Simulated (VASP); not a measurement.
PdPt: relaxation of cell and atoms with PBEsol+D3

The system is PdPt.

```
CELL_PARAMETERS angstrom
1.38340 0.79871 4.56037
-1.38340 0.79871 4.56037
0.00000 -1.59741 4.56037
ATOMIC_POSITIONS crystal
Pt 0.50000 0.50000 0.50000
Pd 0.00000 0.00000 0.00000
```

The cell comes from a database or a generator and needn't be the stable form of this composition.

| Item | Value |
| --- | --- |
| Program | VASP 6.6.1 |
| Task | relaxation of cell and atoms |
| Functional | PBEsol |
| Dispersion | D3 |
| Potentials or basis | VASP PAW PBE potentials, release 64 (Pt, Pd) |
| Cutoff | 600 eV |
| k mesh | 11 × 11 × 11 |
| Occupations | fermi-dirac, width 0.05 eV |
| Spin | no spin polarisation |
| Further INCAR settings | ALGO = Normal; EDIFF = 1e-06; IBRION = 2; EDIFFG = -0.005; NSW = 60; ISIF = 3 |

```
Relaxed volume                         : 14.31 Å³/atom
Relaxed cell                           : a = 4.714 Å, b = 4.714 Å, c = 4.714 Å, α = 33.63°, β = 33.63°, γ = 33.63°
Space group after relaxing (to 0.05 Å) : R-3m (No. 166)
Energy gained by relaxing              : 34.7 meV/atom
Ionic steps                            : 9
Pressure after relaxing                : 0.0 GPa
Band gap on the k mesh                 : none (metal or under the smearing width)
Dispersion energy per atom             : -0.559 eV
```

The path:
| step | energy change (eV) | largest force (eV/Å) | pressure (GPa) | volume (Å³) |
| --- | --- | --- | --- | --- |
| 1 | 0.0000 | 0.0000 | -12.76 | 30.23 |
| 2 | 0.3656 | 0.0000 | 47.30 | 25.26 |
| 3 | -0.0681 | 0.0000 | -0.59 | 28.69 |
| 4 | -0.0683 | 0.0000 | -0.08 | 28.64 |
| 5 | -0.0682 | 0.0000 | 0.22 | 28.60 |
| 6 | -0.0693 | 0.0000 | 0.23 | 28.60 |
| 7 | -0.0694 | 0.0000 | 0.23 | 28.60 |
| 8 | -0.0693 | 0.0000 | -0.49 | 28.67 |
| 9 | -0.0694 | 0.0000 | 0.01 | 28.62 |

Final structure:
```
Pt Pd
1.0
     1.36362    0.78729    4.44300
    -1.36362    0.78729    4.44300
     0.00000   -1.57458    4.44300
Pt Pd
1 1
Cartesian
  0.0000 0.0000 6.6645
  0.0000 0.0000 0.0000
```

Levels at points of the mesh, in eV from the Fermi level:
```csv
k point,band 8,band 9,band 10,band 11,band 12,band 13
"(0.00, 0.00, 0.00)",-1.47,-1.47,0.06,0.06,0.12,7.04
```

Wall time 6.4 min on 1 thread of Intel(R) Xeon(R) 6975P-C (Granite Rapids), on a shared host, peak memory 0.33 GiB.

Caveat: the PAW data sets were made with another functional, which shifts forces and pressure a little; pairwise dispersion overbinds metals, which lowers pressure and volume. Spin-orbit coupling is left out, which matters for the levels of Pt.
